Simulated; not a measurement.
**BiF3: random displacements**

All numbers below come from DFT PBE+D3(BJ), scalar-relativistic, plane waves, PAW. The runs took a 420 eV cutoff, a Γ-centred 8×8×8 mesh and Gaussian smearing (0.05 eV). Spin–orbit coupling is left out, which matters for the heavy elements here. No spin polarisation. Energies are free energies at this smearing, counted from the undisturbed cell; pressure is positive in compression.

The starting cell (relaxed at this level):

```xyz
4
Lattice="0.0000 2.8754 2.8754 2.8754 0.0000 2.8754 2.8754 2.8754 0.0000" Properties=species:S:1:pos:R:3 pbc="T T T"
Bi    0.0000    0.0000    0.0000
F     2.8754    2.8754    2.8754
F     1.4377    1.4377    1.4377
F     4.3131    4.3131    4.3131
```

After a displacement of all atoms with no net shift and a strain of the cell, the run gives ΔE = 75.8 meV/atom; stress (xx, yy, zz, yz, xz, xy; compression positive) (2.96, 3.47, 5.98, -0.65, -1.22, 2.74) GPa; gap on the mesh 3.87 eV.

| atom | Fx (eV/Å) | Fy | Fz |
| --- | --- | --- | --- |
| Bi1 | 0.484 | -0.062 | 0.229 |
| F2 | 1.154 | 1.409 | -0.342 |
| F3 | -0.075 | -0.214 | -0.253 |
| F4 | -1.563 | -1.133 | 0.366 |

Task: Which displacements (Å, in the unstrained cell) and strain were applied?

Result:
| atom | ux | uy | uz |
| --- | --- | --- | --- |
| Bi1 | -0.02 | -0.16 | -0.03 |
| F2 | -0.15 | -0.03 | 0.02 |
| F3 | -0.01 | 0.05 | 0.04 |
| F4 | 0.18 | 0.14 | -0.03 |
Strain (Voigt, engineering shear): (-0.0062, -0.0035, 0.0157, -0.0124, 0.0061, -0.0037).

Cost: 1 run of about 0.38 core-minutes, on Arm Neoverse V2 (shared hosts).